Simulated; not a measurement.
Input and command of a calculation (plane waves; scalar-relativistic PAW potentials unless the input names others):

```yaml
crystal:
  lattice:
    - [4.1159824982, 0.0, 0.0]
    - [0.0, 2.9304712403, 2.9974380179]
    - [0.0, -2.9304712403, 2.9974380179]
  atoms:
    - { symbol: Zr, position: [0.5, 0.4922640289, 0.4922640289] }
    - { symbol: Pb, position: [0.0, 0.0497833005, 0.0497833005] }
    - { symbol: O, position: [0.5105202756, 0.4527772042, 0.9705122539] }
    - { symbol: O, position: [0.5, 0.9706773141, 0.4381660504] }
    - { symbol: O, position: [0.0, 0.442109306, 0.442109306] }
basis:
  ecutwfc: 420
  ecutrho_ratio: 2
kpoints:
  mp_grid: { grid: [6, 6, 6] }
hamiltonian:
  xc: pbesol
scf:
  occupations: { method: gaussian, width: 0.05 }
  max_iter: 100
output:
  forces: true
  eigenvalues: true
  stress: true
```

```bash
dft run input.yaml --threads 1 --pin off --max-ram 2560MiB --backend cpu --events-out ev --progress --plain --runs-dir out
```

Abridged log:
```
Pseudopotentials: kind: paw
Pseudopotential: Zr, paw, valence charge 12, recommended cutoff 420 eV (normal)
Pseudopotential: Pb, paw, valence charge 14, recommended cutoff 420 eV (normal)
Pseudopotential: O, paw, valence charge 6, recommended cutoff 420 eV (normal)
Functional definition: PBEsol
Crystal: 5 atoms, lattice volume = 72.309 Å³
Basis set: ecut = 420 eV, 1383 PW (Γ), exchange–correlation on 48×48×48 points (8 copies of the dense FFT grid, shifted against one another)
Bands: 27, of which v1, the nominal top of the filled ones, is band 22 counted from 1 (21 counted from 0)
Symmetry: 1 space group operations
Space group: P1 (ITA 1), of the structure as read, at distance tolerance 4.2e-5 Å
k-points: 112 of 216 (time reversal used)
Initial density: superposition of atomic densities (neutral atoms: chi_scale 0, normalization atom), corrected by the library's trained network
Initial wavefunctions: pseudopotential atomic-orbital guess
Functional: x = pbesol(κ = 0.804, μ = 0.12345679), c = pbesol(β = 0.046)
SCF iter   1: F=—  HF=-17571.091674 eV  |F-HF|=—  |Δ(HF+E_count)|=         —  Δρ=1.76e-2  dr2=2.01e-1  ethr=1.77e-3  ⟨swp⟩=6.5  Hψ=14748  notcnv=0
SCF iter   2: F=—  HF=-17571.048760 eV  |F-HF|=—  |Δ(HF+E_count)|=   4.29e-2  Δρ=4.31e-3  dr2=1.54e-2  ethr=4.57e-4  ⟨swp⟩=2.5  Hψ=5109  notcnv=0  defer=110
SCF iter   3: F=—  HF=-17571.045522 eV  |F-HF|=—  |Δ(HF+E_count)|=   3.24e-3  Δρ=1.11e-3  dr2=7.02e-4  ethr=3.51e-5  ⟨swp⟩=2.0  Hψ=3936  notcnv=0
automatic band count: iteration 3 solves 26 bands in place of 27: the levels show a gap, and the empty bands left out lie too high to hold charge; the band table lists the bands solved (type scf.n_extra_bands for more)
SCF iter   4: F=—  HF=-17571.045396 eV  |F-HF|=—  |Δ(HF+E_count)|=   1.26e-4  Δρ=1.03e-4  dr2=5.35e-6  ethr=1.60e-6  ⟨swp⟩=2.1  Hψ=3976  notcnv=0
SCF iter   5: F=—  HF=-17571.045629 eV  |F-HF|=—  |Δ(HF+E_count)|=   2.33e-4  Δρ=3.08e-5  dr2=5.24e-7  ethr=1.22e-8  ⟨swp⟩=2.0  Hψ=5376  notcnv=0
SCF iter   6: F=-17571.045629 eV  HF=-17571.045629 eV  |F-HF|=5.13e-10  |Δ(HF+E_count)|=   1.58e-7  Δρ=6.25e-6  dr2=2.50e-8  ethr=2.27e-10  ⟨swp⟩=7.1  Hψ=14006  notcnv=0
SCF 1 converged in 6 iterations: F = -17571.045629 eV  dr2 = 2.50e-8
SCF converged after 6 iterations
Free energy (F): -17571.045629 eV
Harris-Foulkes:  -17571.045629 eV  (|F-HF|=5.13e-10)
Internal energy: -17571.045629 eV  (E = F + TS)
E sigma→0 (E₀):  -17571.045629 eV
Fermi energy:    10.795605 eV
--- Forces (eV/Å), atoms counted from 1 ---
  atom   1  Zr     0.00789907     0.02010420     0.02497946
  atom   2  Pb    -0.06469121    -0.01943887     0.01161570
  atom   3  O     -0.08414756    -0.15281777    -0.12273818
  atom   4  O      0.00808308     0.16918395     0.09250869
  atom   5  O      0.13285128    -0.01702062    -0.00629170
--- Stress (GPa, compression-positive) ---
        0.394687      -0.092523       0.078008
       -0.092523       0.357338      -0.271743
        0.078008      -0.271743       0.692581
  P = ⅓ Tr σ = 0.4815 GPa (4.815 kbar)
```

Question: Find the fault.

Answer: The fault is a density cutoff too low for products of the waves, which reach up to 4 times the waves' cutoff (basis.ecutrho_ratio: not typed → 2, the first being the value of the sound run). Setting it back cures it. The log, from which this was withheld above, says: «Warning: basis.ecutrho_ratio = 2 (ecutrho = 840 eV) is below the records' recommended 1680 eV» «settings of this run that can trade accuracy for cost: basis.ecutrho_ratio < 4. Do not mix this run's numbers with those of runs without the same settings; the input reference describes each key» The run converged all the same, with an energy at zero smearing 3.01 meV/atom below the reference's, pressure 0.48 GPa, largest force 0.213 eV/Å, gap on the mesh 2.60 eV, so convergence alone doesn't show that an input is right. A reference run from the same start on usual settings converged with pressure 0.04 GPa, largest force 0.210 eV/Å, gap on the mesh 2.60 eV.

The run took 13 s on 1 thread of Arm Neoverse V2, on a shared host, peak memory 0.41 GiB.